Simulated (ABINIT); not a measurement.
# NiPt (R-3m) in ABINIT: optical spectrum with LDA

Aim: the optical spectrum of NiPt with LDA.

All numbers are computed with ABINIT 10.8.3 (patched build); they aren't measurements. Logs are shortened: lines on timing, memory, paths and dates and some standing lists are left out, and cuts for length are marked. The log counts tension as positive stress, the text compression.

## Step 1: The crystal as given

Symmetry: R-3m, No. 166, trigonal system. The conventional cell has a = 2.707 Å, b = 2.707 Å, c = 12.689 Å, α = 90.00°, β = 90.00°, γ = 120.00°. Pt (site symmetry -3m) has 6 Ni at 2.63 Å and 6 Pt at 2.71 Å as nearest neighbours. Ni (site symmetry -3m) is surrounded by 6 Pt at 2.63 Å and 6 Ni at 2.71 Å.

The cell comes from a database or a generator and needn't be the stable form of this composition.

## Step 2: Optical spectrum, LDA, collinear spin, ferromagnetic start

run.abi

```
# Datasets
ndtset 3

# Pseudopotentials
pp_dirpath "./"
pseudos "Pt.upf, Ni.upf"

# Structure
acell 3*1.0
rprim
     2.5579329845     1.4768232972     7.9928713126
    -2.5579329845     1.4768232972     7.9928713126
     0.0000000000    -2.9536465944     7.9928713126
ntypat 2
znucl 78 28
natom 2
typat 1 2
xred
            1/2            1/2            1/2
            0.0            0.0            0.0

# Plane-wave basis
ecut 46.0

# k points
ngkpt 12 12 12
nshiftk 1
shiftk 0.0 0.0 0.0
istwfk *1

# Exchange and correlation
ixc 7

# Bands and occupations
occopt 6
tsmear 0.2 eV

# Spin
nsppol 2
spinat
     0.0000000000     0.0000000000     0.0000000000
     0.0000000000     0.0000000000     1.0000000000

# SCF cycle
nstep 80

# Output
iomode 3
prteig 0
prtebands 0

# Dataset 1: ground state
nband1 23
tolvrs1 1.0e-12
prtden1 1
prtwf1 0
kptopt1 1

# Dataset 2: empty bands at fixed density
iscf2 -3
getden2 1
nband2 28
nbdbuf2 4
tolwfr2 1.0e-12
nstep2 120
prtden2 0
kptopt2 1

# Dataset 3: wave functions and velocity matrix elements in the full zone
optdriver3 8
wfk_task3 "wfk_optics_fullbz"
getwfk3 2
nband3 24
kptopt3 1
prtevk3 1
inclvkb3 2
```

optic.abi

```
&FILES
 ddkfile_1 = 'runo_DS3_1_EVK.nc',
 ddkfile_2 = 'runo_DS3_2_EVK.nc',
 ddkfile_3 = 'runo_DS3_3_EVK.nc',
 wfkfile = 'runo_DS3_WFK.nc'
/
&PARAMETERS
 broadening = 0.003675,
 domega = 0.002,
 maxomega = 0.8,
 scissor = 0.000000,
 tolerance = 0.002
/
&COMPUTATIONS
 num_lin_comp = 2,
 lin_comp = 11,33,
 num_nonlin_comp = 0
/
```

Potentials or basis: PseudoDojo NC SR LDA v0.4.1 standard.

Run with:

```sh
$ mpirun --bind-to none -np 4 abinit run.abi > log 2>&1
$ optic optic.abi > optic.log 2>&1
```

run.abo:

```text
.Version 10.8.3 of ABINIT
 DATASET    1 : space group R-3 m (#166); Bravais hR (rhombohedral)
================================================================================
 Values of the parameters that define the memory need for DATASET  1.
     intxc =       0    ionmov =       0      iscf =       7    lmnmax =       8
     lnmax =       8     mgfft =      54  mpssoang =       4    mqgrid =    3001
     natom =       2  nloc_mem =       1    nspden =       2   nspinor =       1
    nsppol =       2      nsym =      12    n1xccc =    2501    ntypat =       2
    occopt =       6   xclevel =       1
       mpw =        2736          nfft =      157464          nkpt =         189
================================================================================
================================================================================
[... 13 lines left out ...]
 DATASET    3 : space group R-3 m (#166); Bravais hR (rhombohedral)
================================================================================
 Values of the parameters that define the memory need for DATASET  3.
     intxc =       0    ionmov =       0      iscf =       7    lmnmax =       8
     lnmax =       8     mgfft =      54  mpssoang =       4    mqgrid =    3001
     natom =       2  nloc_mem =       1    nspden =       2   nspinor =       1
    nsppol =       2      nsym =      12    n1xccc =    2501    ntypat =       2
    occopt =       6   xclevel =       1
       mpw =        2736          nfft =      157464          nkpt =         189
================================================================================
================================================================================

--------------------------------------------------------------------------------
------------- Echo of variables that govern the present computation ------------
--------------------------------------------------------------------------------
 -outvars: echo values of preprocessed input variables --------
            acell      1.0000000000E+00  1.0000000000E+00  1.0000000000E+00 Bohr
              amu      1.95080000E+02  5.86900000E+01
             ecut      4.60000000E+01 Hartree
           getden1          0
           getden2          1
           getden3          0
           getwfk1          0
           getwfk2          0
           getwfk3          2
             iscf1          7
             iscf2         -3
             iscf3          7
                       outvar_i_n : Printing only first  50 k-points.
              ixc           7
           jdtset        1    2    3
                       outvar_i_n : Printing only first  50 k-points.
         kptrlatt       12    0    0      0   12    0      0    0   12
          kptrlen      6.13903916E+01
            natom           2
            nband1         23
            nband2         28
            nband3         24
           nbdbuf1          0
           nbdbuf2          4
           nbdbuf3          0
           ndtset           3
            ngfft          54      54      54
             nkpt         189
           nspden           2
           nsppol           2
            nstep1         80
            nstep2        120
            nstep3         80
             nsym          12
           ntypat           2
                       prtocc : prtvol=0, do not print more k-points.
                       1.000000  1.000000  1.000000  1.000000  1.000000  1.000000
                       1.000000  1.000000  1.000000  1.000000  1.000000  1.000000
                       1.000000  1.000000  1.000000  1.000000  1.000000  1.000000
                       0.000000  0.000000  0.000000  0.000000  0.000000
                       1.000000  1.000000  1.000000  1.000000  1.000000  1.000000
                       1.000000  1.000000  1.000000  1.000000  1.000000  1.000000
                       1.000000  1.000000  1.000000  1.000000  1.000000  1.000000
                       0.000000  0.000000  0.000000  0.000000  0.000000
                       1.000000  1.000000  1.000000  1.000000  1.000000  1.000000
                       1.000000  1.000000  1.000000  1.000000  1.000000  1.000000
                       1.000000  1.000000  1.000000  1.000000  1.000000  1.000000
                       0.000000  0.000000  0.000000  0.000000  0.000000
                       1.000000  1.000000  1.000000  1.000000  1.000000  1.000000
                       1.000000  1.000000  1.000000  1.000000  1.000000  1.000000
[... 968 lines left out ...]
cartesian_forces: null
force_length_stats: {min: null, max: null, mean: null, }
...

 Integrated electronic and magnetization densities in atomic spheres:
 ------------------------------------------------------------------------------------------------------------
 Radius=ratsph(iatom), smearing ratsm=  0.0000. Diff(up-dn)=approximate z local magnetic moment.
    Atom    Radius    up_density   dn_density  Total(up+dn)  Diff(up-dn)
    1 Pt   2.00000     7.341241     7.139923     14.481165     0.201318
    2 Ni   2.00000     8.528647     7.769094     16.297742     0.759553
 ------------------------------------------------------------------------------------------------------------
  Sum:                15.869889    14.909017     30.778906     0.960871
 Total magnetization (from the atomic spheres):                0.960871
 Total magnetization (exact up - dn):                          0.932835

================================================================================

 ----iterations are completed or convergence reached----

 Mean square residual over all n,k,spin=   48.433E-14; max=  99.995E-14
 reduced coordinates (array xred) for    2 atoms
       0.500000000000      0.500000000000      0.500000000000
       0.000000000000      0.000000000000      0.000000000000

 cartesian coordinates (angstrom) at end:
    1      0.00000000000000    -0.00000000000000     6.34446801815824
    2      0.00000000000000     0.00000000000000     0.00000000000000
 length scales=  1.000000000000  1.000000000000  1.000000000000 bohr
              =  0.529177210544  0.529177210544  0.529177210544 angstroms
 Eigenvalues (hartree) for nkpt= 189  k points, SPIN UP:
 kpt#   1, nband= 28, wtk=  0.00058, kpt=  0.0000  0.0000  0.0000 (reduced coord)
  -3.27864   -3.14708   -1.84250   -1.83627   -1.83627   -1.45591   -1.45117   -1.45117
   0.13036    0.25510    0.34539    0.34539    0.39355    0.39355    0.40388    0.44345
   0.44345    0.48006    0.48006    0.48994    0.72095    1.05261    1.17198    1.19328
   1.19328    1.32575    1.32575    1.39287
      occupation numbers for kpt#   1
   1.00000    1.00000    1.00000    1.00000    1.00000    1.00000    1.00000    1.00000
   1.00000    1.00000    1.00000    1.00000    1.00000    1.00000    1.00000    1.00000
   1.00000    1.02903    1.02903    0.60366    0.00000    0.00000    0.00000    0.00000
   0.00000    0.00000    0.00000    0.00000
 prteigrs : prtvol=0 or 1, do not print more k-points.

 Eigenvalues (hartree) for nkpt= 189  k points, SPIN DOWN:
 kpt#   1, nband= 28, wtk=  0.00058, kpt=  0.0000  0.0000  0.0000 (reduced coord)
  -3.24960   -3.14250   -1.81143   -1.80573   -1.80573   -1.44951   -1.44648   -1.44648
   0.13170    0.25986    0.35069    0.35069    0.41099    0.41099    0.42694    0.46502
   0.46502    0.49103    0.50102    0.50102    0.72984    1.05321    1.17199    1.19682
   1.19682    1.32655    1.32655    1.39164
      occupation numbers for kpt#   1
   1.00000    1.00000    1.00000    1.00000    1.00000    1.00000    1.00000    1.00000
   1.00000    1.00000    1.00000    1.00000    1.00000    1.00000    1.00000    1.00000
   1.00000    0.47992   -0.03237   -0.03237    0.00000    0.00000    0.00000    0.00000
   0.00000    0.00000    0.00000    0.00000
 prteigrs : prtvol=0 or 1, do not print more k-points.

--- !EnergyTerms
iteration_state     : {dtset: 2, }
comment             : Components of total free energy in Hartree
kinetic             :  1.16165000928346E+02
hartree             :  6.86639807441945E+01
xc                  : -4.48092250000633E+01
Ewald energy        : -2.08318004069144E+02
psp_core            :  9.18252167019903E+00
local_psp           : -2.20246653775376E+02
non_local_psp       : -1.89918388517725E+01
internal            : -2.98354218353616E+02
'-kT*entropy'       : -7.37047828329185E-05
total_energy        : -2.98354292058399E+02
...

--- !EnergyTermsDC
iteration_state     : {dtset: 2, }
comment             : '"Double-counting" decomposition of free energy'
band_energy         : -2.48462559682053E+01
Ewald energy        : -2.08318004069144E+02
psp_core            :  9.18252167019903E+00
xc_dc               : -7.43724792815819E+01
internal            : -2.98354217648732E+02
'-kT*entropy'       : -7.37047828329185E-05
total_energy_dc     : -2.98354291353515E+02
...

================================================================================
== DATASET  3 ==================================================================

--- !DatasetInfo
iteration_state: {dtset: 3, }
dimensions: {natom: 2, nkpt: 189, mband: 24, nsppol: 2, nspinor: 1, nspden: 2, mpw: 2736, }
cutoff_energies: {ecut:  46.0, pawecutdg:  -1.0, }
electrons: {nelect:   3.60000000E+01, charge:   0.00000000E+00, occopt:   6.00000000E+00, tsmear:   7.34986444E-03, }
meta: {optdriver: 8, wfk_task: 7, }
...

 mkfilename : getwfk/=0, take file _WFK from output of DATASET   2.

 Exchange-correlation functional for the present dataset will be:
  LDA: Perdew-Wang 92 LSD fit to Ceperley-Alder data - ixc=7
  J.P.Perdew and Y.Wang, PRB 45, 13244 (1992)

--------------------------------------------------------------------------------

 Computation of velocity matrix elements (DDK)

 Parameters extracted from the Abinit header:
    ecut:     46.0
    nkpt:    1728
    mband:   28
    nsppol:  2
    nspinor: 1
    useylm:  0
    inclvkb: 2
    bmin: 1, bmax: 28
    Computing diagonal and off-diagonal matrix elements
    Between band index bmin: 1, bmax: 28

== END DATASET(S) ==============================================================
================================================================================

 -outvars: echo values of variables after computation  --------
            acell      1.0000000000E+00  1.0000000000E+00  1.0000000000E+00 Bohr
           etotal1    -2.9835429135E+02
           etotal2    -2.9835429135E+02
           etotal3     0.0000000000E+00
            fcart1    -0.0000000000E+00 -0.0000000000E+00 -0.0000000000E+00
                      -0.0000000000E+00 -0.0000000000E+00 -0.0000000000E+00
            fcart3     0.0000000000E+00  0.0000000000E+00  0.0000000000E+00
                       0.0000000000E+00  0.0000000000E+00  0.0000000000E+00
            rprim      2.5579329845E+00  1.4768232972E+00  7.9928713126E+00
                      -2.5579329845E+00  1.4768232972E+00  7.9928713126E+00
                       0.0000000000E+00 -2.9536465944E+00  7.9928713126E+00
           strten1     4.9040207042E-04  4.9040206834E-04  4.6285611769E-04
                       0.0000000000E+00  0.0000000000E+00  0.0000000000E+00
           strten3     0.0000000000E+00  0.0000000000E+00  0.0000000000E+00
                       0.0000000000E+00  0.0000000000E+00  0.0000000000E+00
           xangst      4.2361059143E-17 -3.0736878399E-17  6.3444680182E+00
                       0.0000000000E+00  0.0000000000E+00  0.0000000000E+00
             xred      5.0000000000E-01  5.0000000000E-01  5.0000000000E-01
                       0.0000000000E+00  0.0000000000E+00  0.0000000000E+00
 Calculation completed.
```

It took 30 min on 4 MPI ranks of Intel Xeon Platinum 8259CL at 2.50GHz (Skylake/Cascade Lake), shared host; peak memory 6.3 GiB.

What came out:

* Free energy: -8118.6339 eV
* Pressure: -14.2 GPa
* Band gap on the k mesh: none (metal or under the smearing width)
* Net moment: 0.93 μB per cell
* Site moments: Pt +0.20; Ni +0.76 μB

Dielectric function (mean over the directions given):
```
energy (eV)  real part  imaginary part
       0.33       6.65          225.17
       0.98     -18.50           52.40
       1.63      -8.54           29.15
       2.29      -7.63           14.73
       2.94      -3.98           10.60
       3.70      -2.33            7.40
       4.35      -1.49            5.95
       5.01      -0.42            4.71
       5.66       0.92            4.29
       6.31       1.42            4.37
       7.08       1.02            4.95
       7.73       0.49            4.19
       8.38       0.30            4.53
       9.03      -0.13            3.78
       9.69       0.22            3.37
      10.45       0.37            2.91
      11.10       0.53            2.80
      11.76       0.45            2.92
      12.41       0.25            2.68
      13.06       0.19            2.70
      13.82       0.04            2.35
      14.48       0.15            2.35
      15.13      -0.04            2.06
      15.78       0.10            1.98
      16.44       0.28            1.81
      17.20       0.45            1.74
      17.85       0.52            1.80
      18.50       0.65            1.88
      19.16       0.85            2.09
      19.92       0.09            2.61
```

Caveat: the intraband (Drude) term is left out; small starting moments can end in a higher magnetic state in this program; spectra need much finer meshes, so this one isn't converged; independent-particle spectra lack excitons. The run has no spin-orbit coupling, so splittings on Pt are missing.
